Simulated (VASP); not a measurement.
The system is CaCd.

```
Cd Ca
1.0
     3.90825    0.00000    0.00000
     0.00000    3.90825    0.00000
     0.00000    0.00000    3.90825
Cd Ca
1 1
Direct
  0.50000 0.50000 0.50000
  0.00000 0.00000 0.00000
```

The cell comes from a database or a generator and needn't be the stable form of this composition.

The cell isn't the ideal one: volume scaled by 1.08.

```yaml
Program: VASP 6.6.1
Task: relaxation of cell and atoms
Functional: PW91
Dispersion: D3(BJ)
Potentials_or_basis: VASP PAW PBE potentials, release 64 (Cd_sv_GW, Ca_sv_GW)
Cutoff: 680 eV
k_mesh: 7 × 7 × 7
Occupations: gaussian, width 0.01 eV
Spin: no spin polarisation
```

At the start: pressure -2.8 GPa; volume 29.85 Å³/atom.

**Question.** Where does the relaxation end?

**Answer.** Over 9 steps the energy falls by 26.0 meV/atom and the volume is 27.11 Å³/atom (-9.2 %); space group Pm-3m (No. 221, to 0.05 Å).

Step by step:
| step | energy change (eV) | largest force (eV/Å) | pressure (GPa) | volume (Å³) |
| --- | --- | --- | --- | --- |
| 1 | 0.0000 | 0.0000 | -2.79 | 59.70 |
| 2 | -0.0496 | 0.0000 | -0.68 | 55.32 |
| 3 | -0.0520 | 0.0000 | -0.04 | 54.30 |
| 4 | -0.0520 | 0.0000 | -0.06 | 54.19 |
| 5 | -0.0519 | 0.0000 | 0.14 | 53.98 |
| 6 | -0.0520 | 0.0000 | 0.05 | 54.18 |
| 7 | -0.0520 | 0.0000 | -0.06 | 54.30 |
| 8 | -0.0520 | 0.0000 | -0.03 | 54.24 |
| 9 | -0.0520 | 0.0000 | -0.02 | 54.21 |

Final structure:
```
Cd Ca
1.0
     3.78472    0.00000    0.00000
     0.00000    3.78472    0.00000
     0.00000    0.00000    3.78472
Cd Ca
1 1
Direct
  0.50000 0.50000 0.50000
  0.00000 0.00000 0.00000
```

Caveat: the PAW data sets were made with another functional, which shifts forces and pressure a little; pairwise dispersion overbinds metals, which lowers pressure and volume.

The PW91+D3(BJ) cell relaxation behind this (2 atoms in its input) took 8.5 min on one MPI rank of AMD EPYC 7R43 (Zen 3). The host was shared with other jobs, which can slow a run.
